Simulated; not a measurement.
From input file to script: Ti3AlC, space group Pm-3m.

```yaml
crystal:
  lattice:
    bravais: cubic
    a: 4.16993733
  space_group: 221
  atoms:
    - { symbol: Ti, position: [0.5, 0.5, 0.0] }
    - { symbol: Al, position: [0.0, 0.0, 0.0] }
    - { symbol: C, position: [0.5, 0.5, 0.5] }
  supercell: [2, 1, 1]
kpoints:
  mp_grid:
    grid: [1, 2, 2]
hamiltonian:
  xc: pbe
scf:
  convergence:
    dr2_threshold: 1.0e-09
  occupations:
    method: fermi_dirac
    width: 0.1
md:
  timestep: 2.0
  n_steps: 25
  ensemble: nvt_langevin
  temperature: 800.0
  initial_velocities: maxwell_boltzmann
  seed: 876
```

The script, `md_ti3alc.py`:
```python
# -*- coding: utf-8 -*-
"""Born-Oppenheimer dynamics of Ti3AlC."""

import argparse
import warnings

import dft as az
import numpy as np

parser = argparse.ArgumentParser(description="Born-Oppenheimer dynamics of Ti3AlC.")
parser.add_argument("--xc", required=True, help="exchange-correlation functional")
parser.add_argument("--mesh", type=int, nargs=3, required=True, help="k-point sampling")
parser.add_argument("--sigma", type=float, required=True, help="smearing width (eV)")
parser.add_argument("--tolerance", type=float, default=1e-09, help="SCF tolerance (eV)")
parser.add_argument("--n-steps", type=int, required=True, help="steps of dynamics")
parser.add_argument("--temperature-k", type=int, required=True, help="temperature (K)")
args = parser.parse_args()

warnings.simplefilter("ignore", az.DeckWarning)

structure = (
    az.Lattice.cubic(4.16993733)
    .space_group(221)
    .atom("Ti", (0.5, 0.5, 0.0))
    .atom("Al", (0.0, 0.0, 0.0))
    .atom("C", (0.5, 0.5, 0.5))
)

# a coarse mesh keeps each step cheap
calculation = structure.supercell(2, 1, 1).calculation()
calculation = calculation.functional(args.xc).kpoints(mesh=args.mesh)
calculation = calculation.occupations(az.OccupationsMethod.FERMI_DIRAC, width=args.sigma)
calculation = calculation.scf(tolerance=args.tolerance)
calculation = calculation.md("nvt_langevin", timestep=2.0 * az.fs, steps=args.n_steps, temperature=args.temperature_k, initial_velocities="maxwell_boltzmann", seed=876)
steps = []


def collect(event):
    if event["event"] == "md_step":
        steps.append(event["data"])


res = calculation.session().plan().execute(on_event=collect)
report = res.report

for s in steps[::1]:
    print("%3d %7.1f fs  total %.4f eV  T %6.1f K" % (s["step"], s["time_fs"], s["lagrangian_ev"] + s["e_kin_ev"], s["temperature_k"]))

temperature = np.array([s["temperature_k"] for s in steps])
print(f"mean temperature of the second half {temperature[len(steps) // 2 :].mean():.1f} K")

with open("trajectory.xyz", "w") as handle:
    for s in steps[::5]:
        handle.write(f"{len(s['positions_ang'])}\nt = {s['time_fs']} fs\n")
        for site, xyz in zip(res.lattice.sites, s["positions_ang"]):
            handle.write("{} {:.4f} {:.4f} {:.4f}\n".format(site.symbol, *xyz))


track = np.array([s["positions_ang"] for s in steps])
names = np.array([site.symbol for site in res.lattice.sites])
for name in sorted(set(names)):
    msd = ((track[:, names == name] - track[0, names == name]) ** 2).sum(axis=2).mean(axis=1)
    print(f"mean square displacement of {name} (A^2):", np.round(msd[:: max(len(msd) // 6, 1)], 4))
```

```console
$ python md_ti3alc.py --xc PBE --mesh 1 2 2 --sigma 0.1 --n-steps 25 --temperature-k 800
  0     0.0 fs  total -16579.3852 eV  T  720.0 K
  1     2.0 fs  total -16579.4160 eV  T  685.6 K
  2     4.0 fs  total -16579.5147 eV  T  581.4 K
  3     6.0 fs  total -16579.4663 eV  T  579.7 K
  4     8.0 fs  total -16579.3302 eV  T  633.7 K
  5    10.0 fs  total -16579.4516 eV  T  480.3 K
  6    12.0 fs  total -16579.4420 eV  T  430.1 K
  7    14.0 fs  total -16579.4026 eV  T  408.3 K
  8    16.0 fs  total -16579.4190 eV  T  345.4 K
  9    18.0 fs  total -16579.3985 eV  T  317.8 K
 10    20.0 fs  total -16579.3631 eV  T  313.6 K
 11    22.0 fs  total -16579.2651 eV  T  363.6 K
 12    24.0 fs  total -16579.2571 eV  T  346.2 K
 13    26.0 fs  total -16579.1886 eV  T  377.7 K
 14    28.0 fs  total -16579.1211 eV  T  410.2 K
 15    30.0 fs  total -16579.0271 eV  T  460.9 K
 16    32.0 fs  total -16579.0638 eV  T  400.0 K
 17    34.0 fs  total -16579.1129 eV  T  325.3 K
 18    36.0 fs  total -16579.0637 eV  T  328.8 K
 19    38.0 fs  total -16579.0575 eV  T  305.0 K
 20    40.0 fs  total -16578.9537 eV  T  365.9 K
 21    42.0 fs  total -16578.9146 eV  T  388.8 K
 22    44.0 fs  total -16578.8702 eV  T  435.8 K
 23    46.0 fs  total -16578.7373 eV  T  569.7 K
 24    48.0 fs  total -16578.7256 eV  T  623.4 K
 25    50.0 fs  total -16578.5955 eV  T  772.9 K
mean temperature of the second half 443.4 K
mean square displacement of Al (A^2): [0.     0.0073 0.0205 0.0314 0.0353 0.0345 0.0297]
mean square displacement of C (A^2): [0.     0.0075 0.0226 0.0305 0.0272 0.0297 0.0324]
mean square displacement of Ti (A^2): [0.     0.0014 0.0053 0.0106 0.0172 0.0217 0.0219]
```

Absolute energies stand on the zero of these potentials, so only differences at equal settings mean something. A total without «per atom» is that of the whole cell that was run. For a metal this mesh is far too coarse, so the numbers only illustrate the procedure. The structure comes from a database of computed cells and needn't be a stable or known phase. A small cell, a coarse mesh and a very short run: it shows the set-up and gives no equilibrium averages. The whole script took 45 s on 1 thread of Arm Neoverse V2, on a shared host, peak memory 0.49 GiB.

(Lines on the test bed's own set-up are left out of the output.)
